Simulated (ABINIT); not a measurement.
Nb2O5:

```xyz
7
Lattice="3.0911 -2.6263 0.0000 3.0911 2.6263 0.0000 -2.8002 0.0000 5.1307" Properties=species:S:1:pos:R:3 pbc="T T T"
Nb    0.3465    0.2069    1.5139
Nb    3.0355    0.2069    3.6169
O     2.5758    1.1251    1.8149
O     4.9876    0.3203    0.1850
O    -1.6056    0.3203    4.9458
O     0.8062    1.1251    3.3158
O     1.6910   -1.1406    2.5654
```

The cell comes from a database or a generator and needn't be the stable form of this composition.

- Program: ABINIT 10.8.3 (patched build)
- Task: relaxation of cell and atoms
- Functional: LDA
- Potentials or basis: JTH PAW LDA v2.0
- Cutoff: 626 eV
- k mesh: 4 × 4 × 3
- Occupations: fermi-dirac, width 0.05 eV
- Spin: no spin polarisation

At the start: pressure -17.0 GPa; volume 11.90 Å³/atom.

Question: Where does the relaxation end?

Answer: Over 21 steps the energy falls by 59.2 meV/atom and the volume is 10.54 Å³/atom (-11.4 %); space group C2 (No. 5, to 0.05 Å).

The path:
```
step  energy change (eV)  largest force (eV/Å)  pressure (GPa)  volume (Å³)
   1              0.0000                1.1519          -16.97        83.30
   2             -0.3010                0.6669           -3.02        79.05
   3             -0.3238                0.8157            0.29        77.41
   4             -0.3392                0.2876           -0.34        77.53
   5             -0.3470                0.2112           -0.49        77.30
   6             -0.3581                0.2851           -0.54        76.73
   7             -0.3773                0.3796           -0.50        75.67
   8             -0.3975                0.3614           -0.11        74.25
   9             -0.3686                0.8837           -0.88        73.88
  10             -0.4054                0.1765           -0.26        74.30
  11             -0.4071                0.1511           -0.26        74.31
  12             -0.4096                0.1003            0.07        74.18
  13             -0.4101                0.2695           -0.41        74.07
  14             -0.4118                0.0590           -0.03        74.02
  15             -0.4122                0.0551            0.04        73.98
  16             -0.4127                0.0617            0.07        73.92
  17             -0.4136                0.0627            0.13        73.83
  18             -0.4143                0.0632            0.10        73.76
  19             -0.4140                0.1137           -0.11        73.83
  20             -0.4145                0.0323            0.04        73.79
  21             -0.4145                0.0256            0.03        73.80
```

Final structure:
```yaml
crystal:
  lattice:
    - [2.91207, -2.49386, 0.02445]
    - [2.91207, 2.49386, 0.02445]
    - [-2.59739, 0.00000, 5.05926]
  atoms:
    - { symbol: Nb, position: [0.14733, 0.23669, 0.29086] }
    - { symbol: Nb, position: [0.76331, 0.85267, 0.70914] }
    - { symbol: O, position: [0.36423, 0.77421, 0.34556] }
    - { symbol: O, position: [0.75162, 0.89284, 0.04488] }
    - { symbol: O, position: [0.10716, 0.24838, 0.95512] }
    - { symbol: O, position: [0.22579, 0.63577, 0.65444] }
    - { symbol: O, position: [0.72857, 0.27143, 0.50000] }
```

Caveat: the atomic spheres overlap.

Cost: the LDA cell relaxation behind this (7 atoms in its input) took 31 min (wall time) on one thread of Arm Neoverse V2. The command was `abinit run.abi > log 2>&1`. The host was shared with other jobs.
